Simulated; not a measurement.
A relaxed cell of MgTe2 is given with its symmetry left out. The cell was found from a structure generator's guess, not taken from experiment.

These are results of DFT PBE, scalar-relativistic, plane waves, PAW, not measurements. Cutoff 420 eV, Γ-centred mesh, Gaussian smearing, no spin polarisation.

```cif
data_structure
_symmetry_space_group_name_H-M 'P 1'
_symmetry_Int_Tables_number 1
_cell_length_a 7.4505
_cell_length_b 7.4505
_cell_length_c 4.0586
_cell_angle_alpha 90.000
_cell_angle_beta 90.000
_cell_angle_gamma 120.000
_cell_volume 195.11
loop_
_atom_site_label
_atom_site_type_symbol
_atom_site_fract_x
_atom_site_fract_y
_atom_site_fract_z
_atom_site_occupancy
Mg1 Mg 0.33333 0.66667 0.50000 1
Mg2 Mg 0.66667 0.33333 0.50000 1
Te1 Te 0.59998 0.00000 0.00000 1
Te2 Te 0.00000 0.59998 0.00000 1
Te3 Te 0.40002 0.40002 0.00000 1
Te4 Te 0.00000 0.00000 0.00000 1
```

Energies over the elements count from the elements' standard structures at the same level, with no fitted energy shifts.

Problem. Find its symmetry and describe it.

Solution. P-62m (No. 189). Conventional cell: a = 7.451 Å, c = 4.059 Å. Mg has 6 Te at 3.05 Å; Te on a site of symmetry m2m has 1 Te at 2.98 Å and 4 Mg at 3.05 Å; Te on a site of symmetry -62m is surrounded by 3 Te at 2.98 Å.

Problem. What is its formation energy per atom?

Solution. −0.32 eV/atom.

Problem. Is it a metal?

Solution. Yes, bands cross the Fermi level on the 6×6×10 mesh.

The last run used a 6×6×10 mesh (in the run's order of axes) for its 6-atom cell and Gaussian smearing of 0.10 eV. These runs have no spin–orbit coupling, which can matter for Te. The reference form of Te is held partly by dispersion forces, which this level lacks. Symmetry constrained the relaxation, so the result can be a saddle point. Another cell of MgTe2 relaxed alike, in Pa-3 (a cell as deposited in COD), lies 264 meV/atom lower, so this cell isn't the stable form at this level.

Wall-clock times, where recorded: PBE single point (6 atoms), 5.9 s; PBE cell relaxation (3 runs, 6 to 12 atoms), 62 s to 2.4 min each. They ran on one thread of Arm Neoverse V2. Launch command: `dft run input.yaml --threads 1 --pin off --max-ram 2560MiB --backend cpu --events-out ev --progress --plain --runs-dir out`. This isn't a like-for-like benchmark. The hosts were shared, and the program was a development build.
